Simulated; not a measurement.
LiAg, DFT, PBEsol, PAW with the program's default frozen-core files, scalar-relativistic, run on 4 threads of Arm Neoverse V1 on a shared host.

The geometry is COD entry 9008815, unchecked; take it as a test cell.

Command: `dft run input.yaml --threads 4 --pin off --max-ram 4096MiB --backend cpu --events-out ev --progress --plain --runs-dir out`

```yaml
crystal:
  lattice:
    - [3.168, 0.0, 0.0]
    - [0.0, 3.168, 0.0]
    - [0.0, 0.0, 3.168]
  atoms:
    - { symbol: Li, position: [0.0, 0.0, 0.0] }
    - { symbol: Ag, position: [0.5, 0.5, 0.5] }
kpoints:
  mp_grid: { grid: [7, 7, 7] }
scf:
  occupations: { method: fermi_dirac, width: 0.05 }
hamiltonian:
  xc: pbesol
  pseudopotentials: { kind: paw }
output:
  forces: true
neb:
  images: 5
  f_tol: 0.05
  max_iterations: 40
  relax_end_points: true
  final_atoms:
    - { symbol: Li, position: [1.0, 0.0, 0.0] }
    - { symbol: Ag, position: [0.5, 0.5, 0.5] }
```

**Question.** How large is the problem that the program sets up?

**Answer.** 172 irreducible k-points, 619 plane waves at Γ, 15 bands.

**Question.** Estimate the wall time and the peak memory.

**Answer.** 68 s of wall time for 229 SCF iterations, with a peak of 0.95 GiB. Times on shared machines scatter by tens of per cent.
